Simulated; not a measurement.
## How much do the gradients of TaBe12 depend on the method?

Cell: a computed structure from the Materials Project (it need not be an observed phase), atoms as given.

```cif
data_TaBe12
_symmetry_space_group_name_H-M 'I4/mmm'
_symmetry_Int_Tables_number 139
_cell_length_a 7.3063
_cell_length_b 7.3063
_cell_length_c 4.2085
_cell_angle_alpha 90.000
_cell_angle_beta 90.000
_cell_angle_gamma 90.000
loop_
_atom_site_label
_atom_site_type_symbol
_atom_site_symmetry_multiplicity
_atom_site_Wyckoff_symbol
_atom_site_fract_x
_atom_site_fract_y
_atom_site_fract_z
Ta Ta 2 a 0.0000 0.0000 0.0000
Be2 Be 8 i 0.6482 0.0000 0.0000
Be3 Be 8 f 0.2500 0.2500 0.2500
Be5 Be 8 j 0.2153 0.0000 0.5000
```

One atom of each set is listed; the run and its k-mesh use a cell of 13 atoms with edges of 5.58, 5.58, 5.58 Å.

First run. All values are calculated (DFT, PBE, plane waves and PAW, scalar-relativistic, 420 eV cutoff, Γ-centred 9×9×9 k-points, Fermi–Dirac smearing 0.05 eV), not measured.

```
site  V_zz (10²¹ V/m²)     η
  Ta             -6.74  0.00
 Be2              0.29  0.62
 Be3              0.15  0.62
 Be5              0.21  0.73
```

Second run. The same atoms and settings, except that the functional is r2SCAN and the cutoff is 500 eV.

**Question.** Given the first result, estimate the second.

**Answer.** 

| site | V_zz | η | change of V_zz |
| --- | --- | --- | --- |
| Ta | -6.20 | 0.00 | +0.54 |
| Be2 | 0.27 | 0.57 | -0.02 |
| Be3 | 0.15 | 0.49 | 0.00 |
| Be5 | 0.19 | 0.78 | -0.02 |

The largest change of V_zz is on Ta, from -6.74 to -6.20. In per cent, |V_zz| changes by -8 on Ta (all sites that start above 2).

With no gap above 0.1 eV, as in a metal, the gradients converge slowly in k; expect changes of a tenth or more on a denser mesh. Without spin–orbit coupling the gradients at and beside Ta can be off by some per cent, at some sites by more. With these PAW files V_zz is typically within 2 to 3 % of all-electron values, but misses above 10 % occur on Ta.

Timing: of two timed runs behind this (inputs of 13 atoms), the shorter took 20 s of wall time and the longer 36 s, on one thread of Arm Neoverse V2. Launch command: `dft run input.yaml --threads 1 --pin off --max-ram 2560MiB --backend cpu --events-out ev --progress --plain --runs-dir out`. The hosts were shared, so the times are rough. The program was a development build.
